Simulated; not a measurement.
Computed with an electronic-structure code, DFT PBE, scalar-relativistic, plane waves, PAW. All cells share a 420 eV cutoff and Γ-centred k meshes spaced at most about 0.3 Å⁻¹ (about 0.25 or finer for metals, 2π included). No spin polarisation.

All energies are static (0 K, no zero-point motion).

Two relaxed structures of TiGe2:

A. Space group Fddd (No. 70), orthorhombic, a = 5.071 Å, b = 8.661 Å, c = 8.828 Å. Ti is surrounded by 4 Ge at 2.64 Å, 6 Ge at 2.87–2.93 Å and 4 Ti at 3.34 Å; Ge is surrounded by 2 Ti at 2.64 Å, 2 Ge at 2.66 Å, 3 Ti at 2.87–2.93 Å, 3 Ge at 2.90–2.92 Å and 4 Ge at 3.34 Å.

B. Space group P4/mmm (No. 123), tetragonal, a = 2.899 Å, c = 6.170 Å. Ti has 8 Ge at 2.75 Å and 4 Ti at 2.90 Å; Ge is surrounded by 1 Ge at 2.51 Å, 4 Ti at 2.75 Å and 4 Ge at 2.90 Å.

Task: Which is lower in energy, and by how much?

Result: A is lower, by 109 meV/atom. A has space group Fddd (No. 70), 16.2 Å³/atom and no gap on its mesh; B has space group P4/mmm (No. 123), 17.3 Å³/atom and no gap. Counting Ge atoms around Ti (those within 1.25 times the shortest such distance or 1.15 times the sum of covalent radii), A has Ti 10 and B has Ti 8. B holds Ge–Ge pairs (shortest 2.51 Å); in A the shortest Ge–Ge distance is 2.66 Å, near bonding range too. The denser one is the lower, and pressure would at first widen the difference. Origin: A, reached from a cell as deposited in COD; B, invented. Shaken at random and relaxed again, B came back.

Cells without such a test can be saddle points.
